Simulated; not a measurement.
## Relaxing MnHg

The calculation used DFT PBE, scalar-relativistic, plane waves, PAW. Settings: 420 eV cutoff, 12×12×12 k-mesh, Gaussian smearing of 0.10 eV, collinear spin.

What was changed: biaxial strain in the a-b plane, c and atoms relaxed: -4.0 %.

Spin-orbit coupling is left out, which matters for the bands and energies of heavy elements.

Input:

```yaml
crystal:
  lattice:
    - [3.1891651324, 0.0, 0.0]
    - [0.0, 3.1891651324, 0.0]
    - [0.0, 0.0, 3.4081960288]
  atoms:
    - { symbol: Mn, position: [0.5, 0.5, 0.5], spin: 4.3 }
    - { symbol: Hg, position: [0.0, 0.0, 0.0] }
basis:
  ecutwfc: 420
kpoints:
  mp_grid: { grid: [12, 12, 12] }
hamiltonian:
  xc: pbe
scf:
  occupations: { method: gaussian, width: 0.1 }
output:
  forces: true
  stress: true
  eigenvalues: true
  populations: true
magnetization:
  spin_polarized: true
relax:
  adjacent_minimum: "off"
  f_tol: 0.008
  max_steps: 40
  cell: { stress_tol: 0.015, fix: [a, b, gamma] }
```

F is the free energy. Steps run on the plane waves of an earlier cell, but the last one, and at times one on the way, on a freshly chosen basis, so a repeated geometry can differ a little in energy. The held parts of the cell keep their stress, so P needn't end at zero.

Steps:

```tsv
step	F − F(1) (eV)	largest force component (eV/Å)	V (Å³/atom)	P (GPa)
1	0.0000	0.000	17.332	4.51
2	-0.0231	0.000	18.049	1.08
3	-0.0241	0.000	18.282	-0.02
4	-0.0242	0.000	18.253	0.11
5	-0.0242	0.000	18.248	0.13
6	-0.0249	0.000	18.248	0.13
7	-0.0249	0.000	18.252	0.12
8	-0.0249	0.000	18.252	0.12
```

Relaxed structure:

```
CELL_PARAMETERS angstrom
3.18917 0.00000 0.00000
0.00000 3.18917 0.00000
0.00000 0.00000 3.58905
ATOMIC_POSITIONS crystal
Mn 0.50000 0.50000 0.50000
Hg 0.00000 0.00000 0.00000
```

Symmetry: P4/mmm, No. 123, tetragonal system. The conventional cell has a = 3.189 Å, b = 3.189 Å, c = 3.589 Å, α = 90.00°, β = 90.00°, γ = 90.00°. Mn (site symmetry 4/mmm) is surrounded by 8 Hg at 2.88 Å and 4 Mn at 3.19 Å. Hg (site symmetry 4/mmm) is surrounded by 8 Mn at 2.88 Å and 4 Hg at 3.19 Å.

The run converged. The run took roughly 50 core-seconds.